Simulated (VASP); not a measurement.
Here is a VASP 6.6.1 calculation.

The input INCAR:

```
PREC     = Accurate       # precision mode
ENCUT    = 520            # plane-wave cutoff, eV
EDIFF    = 1E-6           # SCF threshold, eV
ISMEAR   = 0              # smearing method
SIGMA    = 0.02           # smearing width, eV
LREAL    = False          # projectors in reciprocal space
LASPH    = True           # aspherical terms in the spheres
NELM     = 100            # most SCF steps
ALGO     = Fast           # electronic algorithm
ISIF     = 2              # what is computed and relaxed
LWAVE    = False          # write WAVECAR
LCHARG   = False          # write CHGCAR
GGA      = PE             # functional
IVDW     = 12             # dispersion correction
NBANDS   = 18             # bands
```

KPOINTS

```
Automatic mesh
0
Gamma
  6 6 4
```

Contents of POSCAR:

```
LiBr
1.0
    4.0926553409      0.0000000000      0.0000000000
   -2.0463276704      3.5443434941      0.0000000000
    0.0000000000      0.0000000000      6.5948579255
Li Br
2 2
Direct
    0.6666666667      0.3333333333      0.8770172715
    0.3333333333      0.6666666667      0.3770172715
    0.6666666667      0.3333333333      0.4979807135
    0.3333333333      0.6666666667      0.9979807135
```

Potentials or basis: VASP PAW PBE potentials, release 64 (Li_sv, Br).

Run with:

```sh
$ cat potpaw_PBE.64/Li_sv/POTCAR potpaw_PBE.64/Br/POTCAR > POTCAR
$ mpirun -np 1 vasp_std > vasp.out
```

**Question.** What does it give for the dispersion energy per atom?

**Answer.** -0.204 eV.

**Question.** What does it give for the band gap on the k mesh?

**Answer.** 5.11 eV, direct.

 A k mesh can miss the band edges.

The PBE+D3(BJ) single point behind this (4 atoms in its input) took 62 s of wall time on one MPI rank of Intel Xeon Platinum 8488C (Sapphire Rapids). The host was shared, so the time is rough.
